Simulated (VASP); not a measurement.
MnS2 (Hauerite): single point with PBE

MnS2 (Hauerite):

```
Mn S
1.0
     6.09700    0.00000    0.00000
     0.00000    6.09700    0.00000
     0.00000    0.00000    6.09700
Mn S
4 8
Direct
  0.00000 0.50000 0.50000
  0.50000 0.50000 0.00000
  0.50000 0.00000 0.50000
  0.00000 0.00000 0.00000
  0.40120 0.09880 0.90120
  0.09880 0.90120 0.40120
  0.90120 0.40120 0.09880
  0.59880 0.59880 0.59880
  0.59880 0.90120 0.09880
  0.90120 0.09880 0.59880
  0.09880 0.59880 0.90120
  0.40120 0.40120 0.40120
```

```
Program                : VASP 6.6.1
Task                   : single point
Functional             : PBE
Potentials or basis    : VASP PAW PBE potentials, release 64 (Mn_pv, S)
Cutoff                 : 520 eV
k mesh                 : 5 × 5 × 5
Occupations            : fermi-dirac, width 0.05 eV
Spin                   : collinear spin, ferromagnetic start
Starting moments       : [4.0, 4.0, 4.0, 4.0, 0.0, 0.0, 0.0, 0.0, 0.0, 0.0, 0.0, 0.0] μB
Further INCAR settings : ALGO = Normal; EDIFF = 1e-07; NBANDS = 66
```

```json
{
 "Pressure": "0.1 GPa",
 "Largest force": "0.220 eV/Å",
 "Band gap on the k mesh": "none (metal or under the smearing width)",
 "Net moment": "19.47 μB per cell",
 "Site moments": "Mn +4.29; S +0.07 μB",
 "Valence electrons inside the program's atomic spheres": "Mn 11.32; S 3.68"
}
```

Forces in eV/Å, atoms in the order of the input:
```
Mn   0.000  0.000  0.000
Mn   0.000  0.000  0.000
Mn   0.000  0.000  0.000
Mn   0.000  0.000  0.000
S   -0.127  0.127 -0.127
S    0.127 -0.127 -0.127
S   -0.127 -0.127  0.127
S    0.127  0.127  0.127
S    0.127 -0.127  0.127
S   -0.127  0.127  0.127
S    0.127  0.127 -0.127
S   -0.127 -0.127 -0.127
```

Levels at points of the mesh, in eV from the Fermi level:
Spin up:
```csv
k point,band 56,band 57,band 58,band 59,band 60,band 61,band 62,band 63,band 64,band 65
"(0.00, 0.00, 0.00)",0.01,0.01,0.01,0.44,0.44,1.01,1.93,1.93,1.93,2.75
```
Spin down:
| k point | band 38 | band 39 | band 40 | band 41 | band 42 | band 43 |
| --- | --- | --- | --- | --- | --- | --- |
| (0.00, 0.00, 0.00) | -3.08 | -2.71 | -2.71 | 0.14 | 0.14 | 0.14 |

Run time: 8.5 min on 1 thread of AMD EPYC 7R43 64-Core Processor (Zen 3) (shared host), peak memory 0.5 GiB.

Caveat: semilocal functionals often make such compounds metallic where correlation or magnetic order opens a gap, which also shifts bond lengths; only a ferromagnetic start was run, and an antiferromagnetic order may lie lower in energy. With open d or f shells a metallic result of PBE can be an artefact of self-interaction; +U or a hybrid may open a gap.
